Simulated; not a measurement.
# Calculated ⁶⁹Ga NMR of the central transition for GaAsO4

Cell: a measured structure from the Crystallography Open Database (COD), ions relaxed with PBE at fixed cell.

Space group P3_121 (No. 152); a = 5.0110, c = 11.3880 Å, γ = 120.00°.

```csv
site,Wyckoff,site symmetry,x,y,z
Ga,3a,.2.,0.4475,0.0000,0.3333
As,3b,.2.,0.4464,0.0000,0.8333
O7,6c,1,0.3929,0.3218,0.3806
O13,6c,1,0.3920,0.2989,0.8697
```

One atom of each set is listed.

All values are calculated (DFT, PBE, plane waves and PAW, scalar-relativistic, 420 eV cutoff, Γ-centred 5×5×2 k-points, Fermi–Dirac smearing 0.02 eV), not measured.

⁶⁹Ga has I = 3/2 and Q = 171.0 mb (Pyykkö 2018); at 35.2 T its Larmor frequency is ν₀ = 360.7 MHz. Only the quadrupole interaction is simulated: positions count from each site's isotropic chemical shift, and J coupling is left out, as are shift anisotropy and dipolar coupling, which fast spinning averages.

Simulated pattern of one Ga site (fast magic-angle spinning, Gaussian broadening 0.3 kHz):

offset (kHz), height and a bar:
```
   -10.93          0 
   -10.56          1 
   -10.19          7 ##
    -9.82          8 ##
    -9.46          8 ###
    -9.09          9 ###
    -8.72         19 ######
    -8.36         23 #######
    -7.99         24 #######
    -7.62         26 ########
    -7.26         28 ########
    -6.89         30 #########
    -6.52         33 ##########
    -6.15         38 ###########
    -5.79         65 ####################
    -5.42        100 ##############################
    -5.05         76 #######################
    -4.69         70 #####################
    -4.32         71 #####################
    -3.95         84 #########################
    -3.58         81 ########################
    -3.22         62 ###################
    -2.85         54 ################
    -2.48         48 ##############
    -2.12         44 #############
    -1.75         41 ############
    -1.38         38 ###########
    -1.01         36 ###########
    -0.65         34 ##########
    -0.28         24 #######
     0.09          2 #
     0.45          0
```

(1) Which |C_Q| and η does the pattern imply?

Answers

(1) The pattern spans 10.2 kHz before broadening and its centre of gravity is at -4.43 kHz, which fixes P_Q; the places of the horns and steps fix η. That gives P_Q = 7.99 MHz, |C_Q| = 7.48 MHz and η = 0.65. The sign of C_Q can't be read from the pattern.

The relaxation (5 steps) took 1.9 min of wall time (1.9 min of CPU time) and 0.63 GiB at its peak, on 1 thread of Arm Neoverse V1 (aarch64; 8 cores open to the job, memory cap 2.5 GiB, no GPU), a shared host with a load of 0.7 a core.
